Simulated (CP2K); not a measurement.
The system is Ta2O5.

```
Ta O
1.0
     3.84141    0.00000    0.00000
     0.00000    3.86272    0.00000
    -1.81894    0.00000    6.52896
Ta O
2 5
Cartesian
  0.9667 0.0000 1.3625
  1.0558 0.0000 5.1665
  1.0112 0.0000 3.2645
  2.8771 0.0000 0.8447
  -0.8547 0.0000 5.6843
  0.9311 1.9314 1.3167
  1.0914 1.9314 5.2123
```

The cell comes from a database or a generator and needn't be the stable form of this composition.

Base run:

| Item | Value |
| --- | --- |
| Program | CP2K 2026.2 |
| Functional | PBE |
| Potentials or basis | GTH_POTENTIALS Ta GTH-PADE-q13, O GTH-PADE-q6; DZVP-MOLOPT-SR-GTH basis |
| Density cutoff | 8163 eV |
| k mesh | 6 × 5 × 3 |
| Occupations | fermi-dirac, width 0.05 eV |
| Spin | no spin polarisation |

Its results: band gap on the k mesh 2.66 eV, indirect (least direct gap 3.24 eV); pressure -13.6 GPa; largest force 0.315 eV/Å.

Task: The run is repeated on the same cell with these changes: potentials or basis from GTH_POTENTIALS Ta GTH-PADE-q13, O GTH-PADE-q6; DZVP-MOLOPT-SR-GTH basis to POTENTIAL_UZH Ta GTH-PBE0-q13, O GTH-PBE0-q6; DZVP-MOLOPT-SR-GTH basis; potentials from Ta GTH-PADE-q13 of GTH_POTENTIALS, O GTH-PADE-q6 of GTH_POTENTIALS to Ta GTH-PBE0-q13 of POTENTIAL_UZH, O GTH-PBE0-q6 of POTENTIAL_UZH. What comes out?

Result: Band gap on the k mesh 2.23 eV, indirect (least direct gap 2.86 eV); pressure -0.2 GPa; largest force 0.079 eV/Å.

Caveats: spin-orbit coupling is left out, which moves the levels of the heavy elements; an odd mesh through Γ misses points on the zone boundary, where band edges often lie; the basis of atomic orbitals isn't converged, which shifts pressures, moduli and gaps; the potentials were made for another functional, which shifts forces and pressure (some runs).

Time and hardware: two timed runs behind this (PBE single point; inputs of 7 atoms) needed 72 s of wall time each, on one thread of Arm Neoverse V1. Launch command: `OMP_NUM_THREADS=1 cp2k.psmp -i ta2o5_scf.inp -o ta2o5_scf.out`. The hosts were shared with other jobs, which can slow a run.
